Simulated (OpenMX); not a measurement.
# Pd (Fm-3m) in OpenMX: reference runs, part 2 of 2

OpenMX 3.8.5.

### Step 4. Single point, PBE, 14.46 Å³/atom (volume scaled by 0.98)

Pd.dat reads:

```
System.CurrrentDirectory             ./
System.Name                          Pd
DATA.PATH                            ./DFT_DATA13
level.of.stdout                      1
level.of.fileout                     0
Species.Number                       1
<Definition.of.Atomic.Species
  Pd  Pd7.0-s3p2d2           Pd_PBE13
Definition.of.Atomic.Species>

Atoms.Number                         1
Atoms.SpeciesAndCoordinates.Unit     FRAC
<Atoms.SpeciesAndCoordinates
    1  Pd    0.0000000000    0.0000000000    0.0000000000   8.000  8.000
Atoms.SpeciesAndCoordinates>

Atoms.UnitVectors.Unit               Ang
<Atoms.UnitVectors
     0.0000000000    1.9334358480    1.9334358480
     1.9334358480    0.0000000000    1.9334358480
     1.9334358480    1.9334358480    0.0000000000
Atoms.UnitVectors>

scf.XcType                           GGA-PBE
scf.SpinPolarization                 off
scf.ElectronicTemperature            580.226
scf.maxIter                          100
scf.EigenvalueSolver                 band
scf.Kgrid                            13 13 13
scf.Mixing.Type                      rmm-diisk
scf.Init.Mixing.Weight               0.05
scf.Min.Mixing.Weight                0.001
scf.Max.Mixing.Weight                0.3
scf.Mixing.History                   25
scf.Mixing.StartPulay                8
scf.criterion                        1.0e-8
MD.Type                              nomd
scf.Ngrid                            27 27 27
scf.energycutoff                     400.0
```

Potentials or basis: OpenMX 2013 PBE set, Pd7.0-s3p2d2, fixed grid of 27 × 27 × 27 points.

Started as:

```sh
$ openmx Pd.dat -nt 1 > Pd.std
```

Pd.out:

```text
Required cutoff energy (Ryd) for 3D-grids = 404.2326
      Used cutoff energy (Ryd) for 3D-grids = 404.2326, 404.2326, 404.2326
  Num. of grids of a-, b-, and c-axes = 27, 27, 27

  Num.Grid1.    27
  Num.Grid2.    27
  Num.Grid3.    27

  Cell_Volume =     97.547423477917 (Bohr^3)
  GridVol     =      0.004955922546 (Bohr^3)
  Cell vectors (bohr) of the grid cell (gtv)
    gtv_a =  0.000000000000,  0.135320887749,  0.135320887749
    gtv_b =  0.135320887749,  0.000000000000,  0.135320887749
    gtv_c =  0.135320887749,  0.135320887749,  0.000000000000
    |gtv_a| =  0.191372634727
    |gtv_b| =  0.191372634727
    |gtv_c| =  0.191372634727

***********************************************************

[... 164 lines left out ...]
   sum over m      2.988535387  2.988535387   5.977070774   0.000000000
  px          1    0.093058833  0.093058833   0.186117667   0.000000000
  py          1    0.093058578  0.093058578   0.186117155   0.000000000
  pz          1    0.093058600  0.093058600   0.186117200   0.000000000
   sum over m      0.279176011  0.279176011   0.558352022   0.000000000
   sum over m+mul  3.267711398  3.267711398   6.535422795   0.000000000
  d3z^2-r^2   0    0.934584571  0.934584571   1.869169143   0.000000000
  dx^2-y^2    0    0.934584981  0.934584981   1.869169962   0.000000000
  dxy         0    0.881704780  0.881704780   1.763409560   0.000000000
  dxz         0    0.881705090  0.881705090   1.763410180   0.000000000
  dyz         0    0.881705435  0.881705435   1.763410871   0.000000000
   sum over m      4.514284858  4.514284858   9.028569715   0.000000000
  d3z^2-r^2   1   -0.005627219 -0.005627219  -0.011254439   0.000000000
  dx^2-y^2    1   -0.005627244 -0.005627244  -0.011254487   0.000000000
  dxy         1   -0.014301656 -0.014301656  -0.028603312   0.000000000
  dxz         1   -0.014301662 -0.014301662  -0.028603324   0.000000000
  dyz         1   -0.014301677 -0.014301677  -0.028603355   0.000000000
   sum over m     -0.054159458 -0.054159458  -0.108318917   0.000000000
   sum over m+mul  4.460125399  4.460125399   8.920250799   0.000000000

***********************************************************
       xyz-coordinates (Ang) and forces (Hartree/Bohr)
***********************************************************

<coordinates.forces
  1
    1    Pd     0.00000   0.00000   0.00000   0.000000000000 -0.000000000000  0.000000000000
coordinates.forces>

***********************************************************
       Fractional coordinates of the final structure
***********************************************************

     1     Pd     0.00000000000000   0.00000000000000   0.00000000000000
```

What came out:

| Property | Result |
| --- | --- |
| Free energy | -2685.2986 eV |
| Band gap on the k mesh | none (metal or under the smearing width) |

Caveat: the basis of atomic orbitals isn't converged, which shifts pressures, moduli and gaps.

### Step 5. Single point, PBE, 15.05 Å³/atom (volume scaled by 1.02)

Pd.dat, as its differences from that of step 4:

```diff
@@ -18,5 +18,5 @@
 <Atoms.UnitVectors
-     0.0000000000    1.9334358480    1.9334358480
-     1.9334358480    0.0000000000    1.9334358480
-     1.9334358480    1.9334358480    0.0000000000
+     0.0000000000    1.9593911042    1.9593911042
+     1.9593911042    0.0000000000    1.9593911042
+     1.9593911042    1.9593911042    0.0000000000
 Atoms.UnitVectors>
```

Started as:

```sh
$ openmx Pd.dat -nt 1 > Pd.std
```

Results (log left out):

```yaml
Free_energy: -2685.3441 eV
Band_gap_on_the_k_mesh: none (metal or under the smearing width)
```

Caveat: the basis of atomic orbitals isn't converged, which shifts pressures, moduli and gaps.

### Step 6. Single point, PBE, 14.16 Å³/atom (volume scaled by 0.96)

Pd.dat, as its differences from that of step 5:

```diff
@@ -18,5 +18,5 @@
 <Atoms.UnitVectors
-     0.0000000000    1.9593911042    1.9593911042
-     1.9593911042    0.0000000000    1.9593911042
-     1.9593911042    1.9593911042    0.0000000000
+     0.0000000000    1.9201927211    1.9201927211
+     1.9201927211    0.0000000000    1.9201927211
+     1.9201927211    1.9201927211    0.0000000000
 Atoms.UnitVectors>
```

Potentials or basis: OpenMX 2013 PBE set, Pd7.0-s3p2d2, fixed grid of 27 × 27 × 27 points.

Started as:

```sh
$ openmx Pd.dat -nt 1 > Pd.std
```

It converged, with:

```
Free energy            : -2685.2622 eV
Band gap on the k mesh : none (metal or under the smearing width)
```

Caveat: the basis of atomic orbitals isn't converged, which shifts pressures, moduli and gaps.

### Step 7. Single point, PBE, 15.34 Å³/atom (volume scaled by 1.04)

Pd.dat, as its differences from that of step 6:

```diff
@@ -18,5 +18,5 @@
 <Atoms.UnitVectors
-     0.0000000000    1.9201927211    1.9201927211
-     1.9201927211    0.0000000000    1.9201927211
-     1.9201927211    1.9201927211    0.0000000000
+     0.0000000000    1.9721147795    1.9721147795
+     1.9721147795    0.0000000000    1.9721147795
+     1.9721147795    1.9721147795    0.0000000000
 Atoms.UnitVectors>
```

Started as:

```sh
$ openmx Pd.dat -nt 1 > Pd.std
```

Results (log left out):

```
Free energy            : -2685.3551 eV
Band gap on the k mesh : none (metal or under the smearing width)
```

Caveat: the basis of atomic orbitals isn't converged, which shifts pressures, moduli and gaps.

### Step 8. Single point, PBE, 13.87 Å³/atom (volume scaled by 0.94)

Pd.dat, as its differences from that of step 7:

```diff
@@ -18,5 +18,5 @@
 <Atoms.UnitVectors
-     0.0000000000    1.9721147795    1.9721147795
-     1.9721147795    0.0000000000    1.9721147795
-     1.9721147795    1.9721147795    0.0000000000
+     0.0000000000    1.9067643606    1.9067643606
+     1.9067643606    0.0000000000    1.9067643606
+     1.9067643606    1.9067643606    0.0000000000
 Atoms.UnitVectors>
```

Started as:

```sh
$ openmx Pd.dat -nt 1 > Pd.std
```

Results (log left out):

```yaml
Free_energy: -2685.2145 eV
Band_gap_on_the_k_mesh: none (metal or under the smearing width)
```

Caveat: the basis of atomic orbitals isn't converged, which shifts pressures, moduli and gaps.

### Step 9. Single point, PBE, 15.64 Å³/atom (volume scaled by 1.06)

Pd.dat, as its differences from that of step 8:

```diff
@@ -18,5 +18,5 @@
 <Atoms.UnitVectors
-     0.0000000000    1.9067643606    1.9067643606
-     1.9067643606    0.0000000000    1.9067643606
-     1.9067643606    1.9067643606    0.0000000000
+     0.0000000000    1.9846763588    1.9846763588
+     1.9846763588    0.0000000000    1.9846763588
+     1.9846763588    1.9846763588    0.0000000000
 Atoms.UnitVectors>
```

Potentials or basis: OpenMX 2013 PBE set, Pd7.0-s3p2d2, fixed grid of 27 × 27 × 27 points.

Started as:

```sh
$ openmx Pd.dat -nt 1 > Pd.std
```

It converged, with:

```yaml
Free_energy: -2685.3591 eV
Band_gap_on_the_k_mesh: none (metal or under the smearing width)
```

Caveat: the basis of atomic orbitals isn't converged, which shifts pressures, moduli and gaps.

### Step 10. Equation of state, PBE

No new run: the results of the series are fitted here.

It converged, with:

```yaml
Equilibrium_volume: "15.69 Å³/atom (rough: see the caveat)"
Bulk_modulus: 167 GPa (rough)
```

Energy against volume, from the lowest point:
```
volume (Å³/atom)  energy (meV/atom)
          13.865             144.60
          14.160              96.89
          14.455              60.51
          14.750              33.71
          15.045              14.96
          15.340               4.02
          15.635               0.00
```

Caveat: the minimum lies near or beyond the end of the volumes run; volumes in these bases differ from converged ones by about 1 %, for some elements by several; the basis of atomic orbitals isn't converged, which shifts pressures, moduli and gaps.

### Step 11. The runs side by side

```tsv
task	potentials or basis	cell	max SCF cycles	grid points, held for all volumes	gap on the mesh (eV)	pressure (GPa)
single point	OpenMX 2013 PBE set, Pd7.0-s3p2d2, grid cutoff 400 Ry	as given	100	-	none	12.3
single point	OpenMX 2013 PBE set, Pd7.0-s3p2d2, grid cutoff 400 Ry	cell strained at random at fixed volume	100	-	none	12.4
equation of state	OpenMX 2013 PBE set, Pd7.0-s3p2d2, fixed grid of 27 × 27 × 27 points	as given	-	27 × 27 × 27	-	-
```

Alike in all rows: level PBE; no spin polarisation; k mesh 13 × 13 × 13; smearing fermi-dirac 0.05 eV.

Caveats: the basis of atomic orbitals isn't converged, which shifts pressures, moduli and gaps; the minimum lies near or beyond the end of the volumes run (some runs); volumes in these bases differ from converged ones by about 1 %, for some elements by several (some runs).

Absolute energies hang on the potentials; compare differences alone.
